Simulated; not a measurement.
# LaBi under changes of volume

One of the cells (35.368 Å³/atom); the others are scaled copies at fixed shape and fractional positions:

```xyz
2
Lattice="0.0000 3.2825 3.2825 3.2825 0.0000 3.2825 3.2825 3.2825 0.0000" Properties=species:S:1:pos:R:3 pbc="T T T"
Bi    3.2825    3.2825    3.2825
La    0.0000    0.0000    0.0000
```

```yaml
Program: an electronic-structure code
Functional: PBEsol
Potentials_or_basis: built-in PAW
Cutoff: "420 eV (not typed: the program's choice for these potentials)"
k_mesh: 7 × 7 × 7
Occupations: fermi-dirac, width 0.05 eV
Spin: no spin polarisation
```

```tsv
volume (Å³/atom)	energy over the lowest point (meV/atom)	pressure (GPa)
33.246	?	?
33.954	8.49	2.2
34.661	1.66	0.9
35.368	0.00	-0.2
36.076	2.97	-1.2
36.783	10.09	-2.0
37.490	20.93	-2.8
```

**Question.** What does the run at 33.246 Å³/atom give?

**Answer.** Energy over the lowest point 21.04 meV/atom; pressure 3.5 GPa.

Worked out: A Birch-Murnaghan fit of order 3 (a polynomial in V^(-2/3)) to the other rows has its minimum at 35.26 Å³/atom with B0 = V·E''(V) = 53 GPa and B' = 4.5. It gives 21.11 meV/atom at 33.246 Å³/atom, against the run's 21.04, and -dE/dV = 3.6 GPa, against 3.5.

Energies are extrapolated to zero smearing.

Caveats: the PAW data sets come from PBE, with cores solved anew for the run's functional, which leaves a small shift of forces and pressure.

Time and hardware: 7 timed runs behind this (PBEsol single point; inputs of 2 atoms) needed 1.1 to 1.3 s of wall time each (median 1.2 s), on 2 threads of Arm Neoverse V1. Launch command: `dft run input.yaml --threads 2 --pin off --max-ram 5632MiB --backend cpu --events-out ev --progress --plain --runs-dir out`. The hosts were shared, so the times are rough. The program was a development build.
